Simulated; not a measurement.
Input and command of a plane-wave DFT calculation:

```yaml
crystal:
  lattice:
    - [3.1781186322, 0.0, 0.0]
    - [0.0, 3.1781186322, 0.0]
    - [0.0, 0.0, 5.0422840899]
  atoms:
    - { symbol: Zr, position: [0.0, 0.5, 0.0] }
    - { symbol: Zr, position: [0.5, 0.0, 0.5] }
    - { symbol: H, position: [0.0, 0.0, 0.75] }
    - { symbol: H, position: [0.0, 0.0, 0.25] }
basis:
  ecutwfc: 500
kpoints:
  mp_grid: { grid: [16, 16, 10] }
hamiltonian:
  xc: r2scan
scf:
  occupations: { method: gaussian, width: 0.1 }
output:
  forces: true
  stress: true
  eigenvalues: true
relax:
  adjacent_minimum: "off"
  f_tol: 0.008
  max_steps: 40
  cell: { stress_tol: 0.015, fix: [a, b, gamma] }
```

```bash
dft run input.yaml --threads 1 --pin off --max-ram 2560MiB --backend cpu --events-out ev --progress --plain --runs-dir out
```

Processor: Arm Neoverse V1, 1 thread, on a host shared with other jobs.

How long does it run, and how much memory does it take?

About 2.4 min on 1 thread of Arm Neoverse V1, on a shared host, peak memory 0.62 GiB. It solves 17 bands at 270 k points (the mesh reduced by symmetry) with about 1287 plane waves (on the last cell), in 31 SCF iterations over 5 ionic steps.
